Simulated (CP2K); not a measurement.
## CuPd under changes of volume

One of the cells (13.408 Å³/atom); the others are scaled copies at fixed shape and fractional positions:

```
CELL_PARAMETERS angstrom
4.49956 0.00000 0.00000
3.68398 2.58347 0.00000
3.68398 1.16300 2.30690
ATOMIC_POSITIONS crystal
Pd 0.50000 0.50000 0.50000
Cu 0.00000 0.00000 0.00000
```

The cell comes from a database or a generator and needn't be the stable form of this composition.

| Item | Value |
| --- | --- |
| Program | CP2K 2026.2 |
| Functional | PBEsol |
| Potentials or basis | POTENTIAL_UZH Pd GTH-PBE-q18, Cu GTH-PBE-q11; TZVP-MOLOPT-PBE-GTH basis |
| Density cutoff | 6803 eV |
| k mesh | 11 × 11 × 11 |
| Occupations | fermi-dirac, width 0.05 eV |
| Spin | no spin polarisation |

| volume (Å³/atom) | energy over the lowest point (meV/atom) | pressure (GPa) |
| --- | --- | --- |
| 12.604 | 19.72 | 10.6 |
| 12.872 | ? | ? |
| 13.140 | 0.00 | 1.5 |
| 13.408 | 0.82 | -2.3 |
| 13.676 | 7.56 | -5.6 |
| 13.945 | 19.53 | -8.5 |
| 14.213 | 36.09 | -11.1 |

Task: What does the run at 12.872 Å³/atom give?

Result: Energy over the lowest point 6.23 meV/atom; pressure 5.7 GPa.

Worked out: A Birch-Murnaghan fit of order 3 (a polynomial in V^(-2/3)) to the other rows has its minimum at 13.24 Å³/atom with B0 = V·E''(V) = 190 GPa and B' = 5.5 at fixed shape and positions, which overstates the stiffness. It gives 6.00 meV/atom at 12.872 Å³/atom, against the run's 6.23, and -dE/dV = 5.8 GPa, against 5.7.

Energies are extrapolated to zero smearing.

Caveats: the potentials were made for another functional, which shifts forces and pressure; the basis of atomic orbitals isn't converged, which shifts pressures, moduli and gaps.

Run times: 7 timed runs behind this (PBEsol single point; inputs of 2 atoms) took 4.3 to 8.6 min of wall time each (median 6.3 min), on one thread of Arm Neoverse V2. Launch command: `OMP_NUM_THREADS=1 cp2k.psmp -i cupd_eos.inp -o cupd_eos.out`. The hosts were shared with other jobs, which can slow a run.
